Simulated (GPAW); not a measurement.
# BaO (Fm-3m) in GPAW: a series of runs

Runs on BaO. Level: PBE. Tasks: single point.

Program: GPAW 26.7.0. These are calculated values, not measurements. Logs are shortened: lines on timing, memory, paths and dates and some standing lists are left out, and cuts for length are marked. The log counts tension as positive stress, the text compression.

## (1) Starting point

It takes space group Fm-3m (No. 225, cubic). The conventional cell has a = 5.500 Å, b = 5.500 Å, c = 5.500 Å, α = 90.00°, β = 90.00°, γ = 90.00°. Around Ba (site symmetry m-3m) lie 6 O at 2.75 Å. O (site symmetry m-3m) is surrounded by 6 Ba at 2.75 Å.

## (2) Single point, PBE

The input, run.py:

```python
from ase import Atoms
from ase.dft.bandgap import bandgap
from ase.io import write
from ase.units import GPa
from gpaw import GPAW, PW

atoms = Atoms(['Ba', 'O'],
              cell=[[0.0, 2.75, 2.75],
                    [2.75, 0.0, 2.75],
                    [2.75, 2.75, 0.0]],
              scaled_positions=[[0.0, 0.0, 0.0],
                                [0.5, 0.5, 0.5]],
              pbc=True)

calc = GPAW(mode=PW(600),
            xc='PBE',
            kpts={'size': (7, 7, 7), 'gamma': True},
            occupations={'name': 'fermi-dirac', 'width': 0.05},
            nbands=16,
            maxiter=120,
            txt='gpaw.txt')
atoms.calc = calc
energy = atoms.get_potential_energy()
forces = atoms.get_forces()
stress = atoms.get_stress()
calc.write('gs.gpw')
write('result.traj', atoms)
print(f'Energy: {energy:.6f} eV')
print('Forces (eV/A):')
print(forces.round(4))
print('Stress (GPa):', (stress / GPa).round(3))
print('Fermi level:', round(calc.get_fermi_level(), 4), 'eV')
print(f'Gap: {bandgap(calc)[0]:.4f} eV, direct: {bandgap(calc, direct=True)[0]:.4f} eV')
```

Potentials or basis: GPAW PAW data sets (gpaw-data 1.2.1), pw.

Started as:

```bash
$ OMP_NUM_THREADS=1 python run.py
```

gpaw.txt:

```text
__  _  _
 | _ |_)|_||  |
 |__||  | ||/\| - 26.7.0

Input parameters:
  mode=PW(ecut=600.0),
  kpts=MonkhorstPack(size=(7, 7, 7), gamma=True),
  maxiter=120,
  nbands=16,
  occupations=Occupations(name='fermi-dirac', width=0.05),
  xc=XC(name='PBE')

Diagonalizing LCAO Hamiltonian
Converting LCAO to pw mode

                O

       Ba

Atoms  # Å, Bohr magnetons
|   | symbol |        x |        y |        z |    initial magnetic moments |
|---|--------|----------|----------|----------|-----------------------------|
| 0 |     Ba | 0.000000 | 0.000000 | 0.000000 | ( 0.0000,  0.0000,  0.0000) |
| 1 |      O | 2.750000 | 2.750000 | 2.750000 | ( 0.0000,  0.0000,  0.0000) |

Unit cell  # Å
| periodic |        x |        y |        z |  lengths |    angles |
|----------|----------|----------|----------|----------|-----------|
|      yes | 0.000000 | 2.750000 | 2.750000 | 3.889087 | 60.000000 |
|      yes | 2.750000 | 0.000000 | 2.750000 | 3.889087 | 60.000000 |
|      yes | 2.750000 | 2.750000 | 0.000000 | 3.889087 | 60.000000 |

Number of symmetries: 48
Symmetry operations  # r_c * U_cc + t_c -> r_c
|    | kind |            matrix            |
|----|------|------------------------------|
|  0 |  σ   |  1, 0, 0,  1, 0,-1,  1,-1, 0 |
|  1 |  C2  |  1, 0, 0,  1,-1, 0,  1, 0,-1 |
|  2 |  E   |  1, 0, 0,  0, 1, 0,  0, 0, 1 |
|  3 |  σ   |  1, 0, 0,  0, 0, 1,  0, 1, 0 |
|  4 |  C4  |  1, 0,-1,  1, 0, 0,  1,-1, 0 |
|  5 |  S6  |  1, 0,-1,  1,-1, 0,  1, 0, 0 |
|  6 |  σ   |  1, 0,-1,  0, 1,-1,  0, 0,-1 |
|  7 |  C3  |  1, 0,-1,  0, 0,-1,  0, 1,-1 |
|  8 |  S6  |  1,-1, 0,  1, 0, 0,  1, 0,-1 |
|  9 |  C4  |  1,-1, 0,  1, 0,-1,  1, 0, 0 |
| 10 |  C3  |  1,-1, 0,  0,-1, 1,  0,-1, 0 |
| 11 |  σ   |  1,-1, 0,  0,-1, 0,  0,-1, 1 |
| 12 |  σ   |  0, 1, 0,  1, 0, 0,  0, 0, 1 |
| 13 |  C4  |  0, 1, 0,  0, 1,-1, -1, 1, 0 |
| 14 |  C3  |  0, 1, 0,  0, 0, 1,  1, 0, 0 |
| 15 |  S6  |  0, 1, 0, -1, 1, 0,  0, 1,-1 |
| 16 |  C2  |  0, 1,-1,  1, 0,-1,  0, 0,-1 |
| 17 |  σ   |  0, 1,-1,  0, 1, 0, -1, 1, 0 |
| 18 |  S4  |  0, 1,-1,  0, 0,-1,  1, 0,-1 |
| 19 |  C4  |  0, 1,-1, -1, 1, 0,  0, 1, 0 |
| 20 |  C3  |  0, 0, 1,  1, 0, 0,  0, 1, 0 |
| 21 |  σ   |  0, 0, 1,  0, 1, 0,  1, 0, 0 |
| 22 |  S6  |  0, 0, 1,  0,-1, 1, -1, 0, 1 |
| 23 |  C4  |  0, 0, 1, -1, 0, 1,  0,-1, 1 |
| 24 |  S4  |  0, 0,-1,  1, 0,-1,  0, 1,-1 |
| 25 |  C3  |  0, 0,-1,  0, 1,-1,  1, 0,-1 |
| 26 |  C2  |  0, 0,-1,  0,-1, 0, -1, 0, 0 |
| 27 |  S6  |  0, 0,-1, -1, 0, 0,  0,-1, 0 |
| 28 |  S4  |  0,-1, 1,  1,-1, 0,  0,-1, 0 |
| 29 |  C4  |  0,-1, 1,  0, 0, 1, -1, 0, 1 |
| 30 |  C2  |  0,-1, 1,  0,-1, 0,  1,-1, 0 |
| 31 |  σ   |  0,-1, 1, -1, 0, 1,  0, 0, 1 |
| 32 |  C3  |  0,-1, 0,  1,-1, 0,  0,-1, 1 |
| 33 |  S6  |  0,-1, 0,  0, 0,-1, -1, 0, 0 |
| 34 |  S4  |  0,-1, 0,  0,-1, 1,  1,-1, 0 |
| 35 |  C2  |  0,-1, 0, -1, 0, 0,  0, 0,-1 |
| 36 |  C2  | -1, 1, 0,  0, 1, 0,  0, 1,-1 |
| 37 |  S6  | -1, 1, 0,  0, 1,-1,  0, 1, 0 |
| 38 |  S4  | -1, 1, 0, -1, 0, 1, -1, 0, 0 |
| 39 |  C3  | -1, 1, 0, -1, 0, 0, -1, 0, 1 |
| 40 |  S6  | -1, 0, 1,  0, 0, 1,  0,-1, 1 |
| 41 |  C2  | -1, 0, 1,  0,-1, 1,  0, 0, 1 |
| 42 |  C3  | -1, 0, 1, -1, 1, 0, -1, 0, 0 |
| 43 |  S4  | -1, 0, 1, -1, 0, 0, -1, 1, 0 |
| 44 |  C2  | -1, 0, 0,  0, 0,-1,  0,-1, 0 |
| 45 |  i   | -1, 0, 0,  0,-1, 0,  0, 0,-1 |
| 46 |  σ   | -1, 0, 0, -1, 1, 0, -1, 0, 1 |
| 47 |  C2  | -1, 0, 0, -1, 0, 1, -1, 1, 0 |

BZ-sampling:
  Number of BZ points: 343
  Number of IBZ points: 20

  Monkhorst-Pack size: [7, 7, 7]
  Monkhorst-Pack shift: [0, 0, 0]

K-points  # in reciprocal-cell coordinates
|     |                                coordinates |     weight |
|-----|--------------------------------------------|------------|
|   0 | (  0.00000000,   0.00000000,   0.00000000) | 0.00291545 |
|   1 | (  0.14285714,   0.14285714,   0.00000000) | 0.01749271 |
|   2 | (  0.14285714,   0.14285714,   0.14285714) | 0.02332362 |
|   3 | (  0.28571429,   0.14285714,   0.14285714) | 0.03498542 |
|   4 | (  0.28571429,   0.28571429,   0.00000000) | 0.01749271 |
|   5 | (  0.28571429,   0.28571429,   0.14285714) | 0.06997085 |
|   6 | (  0.28571429,   0.28571429,   0.28571429) | 0.02332362 |
|   7 | (  0.42857143,  -0.28571429,  -0.28571429) | 0.03498542 |
|   8 | (  0.42857143,   0.28571429,  -0.42857143) | 0.13994169 |
|   9 | (  0.42857143,   0.28571429,  -0.28571429) | 0.06997085 |
| ... |                                            |            |
|  19 | (  0.42857143,   0.42857143,   0.42857143) | 0.02332362 |

Plane wave coefficients: 1411
Cutoff: 600.0 eV

Spin-components: 1 (collinear spins)
Bands:           16
Projectors:      11
Spin-degeneracy: 2
Datatype:        complex128

Parallelization:
  kpt:    1
  domain: 1
  band:   1

Density:
  Valence electrons: 16.0
  Components: 1
  Grid points: [24 24 24]
  Charge: 0.0  # |e|

Potential:
  Grid points: [24 24 24]

species:
  Ba:
    name:    Barium
    Z:       56.0
    valence: 10
    core:    46
    charge:  0.0  # [|e|]
    compensation charges:
      type: gauss
      rc: 0.37  # [Å]
      lmax: 2
    cutoffs:
      filter: 2.06  # [Å]
      core: 2.33  # [Å]
    projectors
    | kind |    occ | energy [eV] | rcut [Å] |
    |------|--------|-------------|----------|
    |   5s |  2.000 |     -33.644 |    1.164 |
    |   6s |  2.000 |      -3.229 |    1.164 |
    |   5p |  6.000 |     -18.744 |    1.164 |
    |    p |        |       0.000 |    1.164 |
    |    d |        |       0.000 |    1.164 |
    |    d |        |      27.211 |    1.164 |

    Using partial waves for Ba as LCAO basis

  O:
    name:    Oxygen
    Z:       8.0
    valence: 6
    core:    2
    charge:  0.0  # [|e|]
    compensation charges:
      type: gauss
      rc: 0.21  # [Å]
      lmax: 2
    cutoffs:
      filter: 1.17  # [Å]
      core: 0.83  # [Å]
    projectors
    | kind |    occ | energy [eV] | rcut [Å] |
    |------|--------|-------------|----------|
    |   2s |  2.000 |     -23.961 |    0.688 |
    |   2p |  4.000 |      -9.029 |    0.598 |
    |    s |        |       3.251 |    0.688 |
    |    p |        |      18.182 |    0.598 |
    |    d |        |       0.000 |    0.619 |

    Using partial waves for O as LCAO basis

Reference energy: -223318.694812  # eV

eigensolver:
  PPCG
  Converge bands: occupied
  niter=2

density mixing:
  MSR1-Mixer
  Pratt-step length: 0.05
  Maximum mixing coefficient: 0.75
  Old densities: 10
  SVD Regularization: 0.005
  Good broyden scale: 1.0
  Trust region scale: 1.0
  Backstep threshold: 4.0
  History deletion threshold: 6.0
  Fourier metric: weight=20.0, sigma=0.015

occupation numbers:
  Fermi-Dirac:
    width: 0.0500  # eV

poisson solver:
  ecut: 4800.0  # eV

xc functional:
  name: PBE with 2 nearest neighbor stencil

convergence criteria:
- Maximum [total energy] change in last 3 cyles: 0.0005 eV / valence electron
- Maximum integral of absolute [dens]ity change: 0.0001 electrons / valence electron
- Maximum integral of absolute [eigenst]ate change: 4e-08 eV^2 / valence electron
maximum number of iterations: 120

SCF iterations
|iter     | |      energy | eigst |  dens |
|---------|-|-------------|-------|-------|
|iter:   1| |  -13.750328 | +0.30 |       |
|iter:   2| |  -13.174370 | -2.01 | -0.89 |
|iter:   3| |  -11.950505 | -1.32 | -0.95 |
|iter:   4| |  -11.912165 | -2.35 | -1.39 |
|iter:   5| |  -11.914227 | -3.11 | -1.62 |
|iter:   6| |  -11.913294c| -4.22 | -2.37 |
|iter:   7| |  -11.913484c| -4.68 | -2.78 |
|iter:   8| |  -11.913483c| -6.47 | -3.44 |
|iter:   9| |  -11.913484c| -7.28 | -4.08c|
|iter:  10| |  -11.913484c| -7.90c| -4.86c|

Converged in 10 steps
Energy contributions relative to reference atoms: (reference = -223318.694812)

Energy contributions:
  Kinetic:          16.066698
  Coulomb:         -13.161378
  Zero:              0.096915
  External:          0.000000
  Xc:              -14.915719
  Entropy:          -0.000000
  Spinorbit:         0.000000
  ----------------------------
  Free energy:     -11.913484
  Extrapolated:    -11.913484

dipole moment: (-33.283468, -33.283468, -33.283468)  # |e|*Ang

Fermi level: 8.343
Eigenvalues  # (at kpt = [0.000, 0.000, 0.000])
| band index |      eig [eV] | occ [0-2] |
|------------|---------------|-----------|
|          0 |       -18.489 |     2.000 |
|          1 |        -7.671 |     2.000 |
|          2 |        -2.991 |     2.000 |
|          3 |        -2.991 |     2.000 |
|          4 |        -2.991 |     2.000 |
|          5 |         6.953 |     2.000 |
[... 8 lines left out ...]
|         14 |        17.079 |     0.000 |
|         15 |        26.002 |     0.000 |

Gap: 2.064 eV
Transition (v -> c):
  (s=0, k=15, n=7, [0.43, 0.43, -0.14]) -> (s=0, k=16, n=8, [0.43, 0.43, 0.00])
Direct/indirect transitions are different
Direct gap: 2.241 eV
Transition at: (s=0, k=16, n=7, [0.43, 0.43, 0.00])

Forces  # eV/Ang
|       x |        y |       z |
|---------|----------|---------|
| 0.00000 | -0.00000 | 0.00000 |  # Ba   0
| 0.00000 | -0.00000 | 0.00000 |  # O    1

Stress tensor  # eV/Ang^3
|         x |         y |         z |
|-----------|-----------|-----------|
| -0.013066 | -0.000000 | -0.000000 |
| -0.000000 | -0.013066 |  0.000000 |
| -0.000000 |  0.000000 | -0.013066 |

# Writing to gs.gpw (mode='')
```

It took 12 s on 1 thread of Arm Neoverse V1, shared host; peak memory 0.15 GiB.

Results:

```
Free energy            : -11.9135 eV
Pressure               : 2.1 GPa
Band gap on the k mesh : 2.06 eV, indirect (least direct gap 2.24 eV)
```

Caveat: the cutoff is short for stress and forces, so pressures can be off by a GPa or more; spin-orbit coupling is left out, which moves the levels of the heavy elements; an odd mesh through Γ misses points on the zone boundary, where band edges often lie.

## (3) Single point, PBE

Edit run.py of step 2 so:

```diff
@@ -1,4 +1,5 @@
+import spglib
 from ase import Atoms
 from ase.dft.bandgap import bandgap
-from ase.io import write
+from ase.io import read, write
 from ase.units import GPa
@@ -6,9 +7,6 @@
 
-atoms = Atoms(['Ba', 'O'],
-              cell=[[0.0, 2.75, 2.75],
-                    [2.75, 0.0, 2.75],
-                    [2.75, 2.75, 0.0]],
-              scaled_positions=[[0.0, 0.0, 0.0],
-                                [0.5, 0.5, 0.5]],
-              pbc=True)
+atoms = read('BaO.cif')
+cell, positions, numbers = spglib.find_primitive(
+    (atoms.cell[:], atoms.get_scaled_positions(), atoms.numbers), symprec=1e-4)
+atoms = Atoms(numbers, cell=cell, scaled_positions=positions, pbc=True)
```

The input, BaO.cif:

```cif
data_BaO
_cell_length_a 5.50000000
_cell_length_b 5.50000000
_cell_length_c 5.50000000
_cell_angle_alpha 90.00000000
_cell_angle_beta 90.00000000
_cell_angle_gamma 90.00000000
_space_group_name_H-M_alt 'Fm-3m'
_space_group_name_Hall '-F 4 2 3'
_space_group_IT_number 225
loop_
_space_group_symop_operation_xyz
'x,y,z'
'-x,-y,-z'
'-y,x,z'
'y,-x,-z'
'-x,-y,z'
'x,y,-z'
'y,-x,z'
'-y,x,-z'
'x,-y,-z'
'-x,y,z'
'-y,-x,-z'
'y,x,z'
'-x,y,-z'
'x,-y,z'
'y,x,-z'
'-y,-x,z'
'z,x,y'
'-z,-x,-y'
'z,-y,x'
'-z,y,-x'
'z,-x,-y'
'-z,x,y'
'z,y,-x'
'-z,-y,x'
'-z,x,-y'
'z,-x,y'
'-z,-y,-x'
'z,y,x'
'-z,-x,y'
'z,x,-y'
'-z,y,x'
'z,-y,-x'
'y,z,x'
'-y,-z,-x'
'x,z,-y'
'-x,-z,y'
'-y,z,-x'
'y,-z,x'
'-x,z,y'
'x,-z,-y'
'-y,-z,x'
'y,z,-x'
'-x,-z,-y'
'x,z,y'
'y,-z,-x'
'-y,z,x'
'x,-z,y'
'-x,z,-y'
'x,y+1/2,z+1/2'
'-x,-y+1/2,-z+1/2'
'-y,x+1/2,z+1/2'
'y,-x+1/2,-z+1/2'
[... 63 lines left out ...]
'-z+1/2,y,-x+1/2'
'z+1/2,-x,-y+1/2'
'-z+1/2,x,y+1/2'
'z+1/2,y,-x+1/2'
'-z+1/2,-y,x+1/2'
'-z+1/2,x,-y+1/2'
'z+1/2,-x,y+1/2'
'-z+1/2,-y,-x+1/2'
'z+1/2,y,x+1/2'
'-z+1/2,-x,y+1/2'
'z+1/2,x,-y+1/2'
'-z+1/2,y,x+1/2'
'z+1/2,-y,-x+1/2'
'y+1/2,z,x+1/2'
'-y+1/2,-z,-x+1/2'
'x+1/2,z,-y+1/2'
'-x+1/2,-z,y+1/2'
'-y+1/2,z,-x+1/2'
'y+1/2,-z,x+1/2'
'-x+1/2,z,y+1/2'
'x+1/2,-z,-y+1/2'
'-y+1/2,-z,x+1/2'
'y+1/2,z,-x+1/2'
'-x+1/2,-z,-y+1/2'
'x+1/2,z,y+1/2'
'y+1/2,-z,-x+1/2'
'-y+1/2,z,x+1/2'
'x+1/2,-z,y+1/2'
'-x+1/2,z,-y+1/2'
'x+1/2,y+1/2,z'
'-x+1/2,-y+1/2,-z'
'-y+1/2,x+1/2,z'
'y+1/2,-x+1/2,-z'
'-x+1/2,-y+1/2,z'
'x+1/2,y+1/2,-z'
'y+1/2,-x+1/2,z'
'-y+1/2,x+1/2,-z'
'x+1/2,-y+1/2,-z'
'-x+1/2,y+1/2,z'
'-y+1/2,-x+1/2,-z'
'y+1/2,x+1/2,z'
'-x+1/2,y+1/2,-z'
'x+1/2,-y+1/2,z'
'y+1/2,x+1/2,-z'
'-y+1/2,-x+1/2,z'
'z+1/2,x+1/2,y'
'-z+1/2,-x+1/2,-y'
'z+1/2,-y+1/2,x'
'-z+1/2,y+1/2,-x'
'z+1/2,-x+1/2,-y'
'-z+1/2,x+1/2,y'
'z+1/2,y+1/2,-x'
'-z+1/2,-y+1/2,x'
'-z+1/2,x+1/2,-y'
'z+1/2,-x+1/2,y'
'-z+1/2,-y+1/2,-x'
'z+1/2,y+1/2,x'
'-z+1/2,-x+1/2,y'
'z+1/2,x+1/2,-y'
'-z+1/2,y+1/2,x'
'z+1/2,-y+1/2,-x'
'y+1/2,z+1/2,x'
'-y+1/2,-z+1/2,-x'
'x+1/2,z+1/2,-y'
'-x+1/2,-z+1/2,y'
'-y+1/2,z+1/2,-x'
'y+1/2,-z+1/2,x'
'-x+1/2,z+1/2,y'
'x+1/2,-z+1/2,-y'
'-y+1/2,-z+1/2,x'
'y+1/2,z+1/2,-x'
'-x+1/2,-z+1/2,-y'
'x+1/2,z+1/2,y'
'y+1/2,-z+1/2,-x'
'-y+1/2,z+1/2,x'
'x+1/2,-z+1/2,y'
'-x+1/2,z+1/2,-y'
loop_
_atom_site_label
_atom_site_type_symbol
_atom_site_symmetry_multiplicity
_atom_site_Wyckoff_symbol
_atom_site_fract_x
_atom_site_fract_y
_atom_site_fract_z
_atom_site_occupancy
Ba1 Ba 4 a 0.0000000000 0.0000000000 0.0000000000 1
O1 O 4 b 0.5000000000 0.0000000000 0.0000000000 1
```

Potentials or basis: GPAW PAW data sets (gpaw-data 1.2.1), pw.

Started as:

```bash
$ OMP_NUM_THREADS=1 python run.py
```

Run time: 12 s. Hardware: 1 thread of Arm Neoverse V1, shared host; peak memory 0.15 GiB.

It converged, with:

```yaml
Free_energy: -11.9135 eV
Pressure: 2.1 GPa
Band_gap_on_the_k_mesh: 2.06 eV, indirect (least direct gap 2.24 eV)
```

Levels at points of the mesh, in eV from the valence-band top:
```
           k point  band 5  band 6  band 7  band 8  band 9  band 10  band 11  band 12
(0.00, 0.00, 0.00)  -10.32   -0.38   -0.38   -0.38    3.71     4.74     4.74     4.74
```

Caveat: the cutoff is short for stress and forces, so pressures can be off by a GPa or more; spin-orbit coupling is left out, which moves the levels of the heavy elements; an odd mesh through Γ misses points on the zone boundary, where band edges often lie.
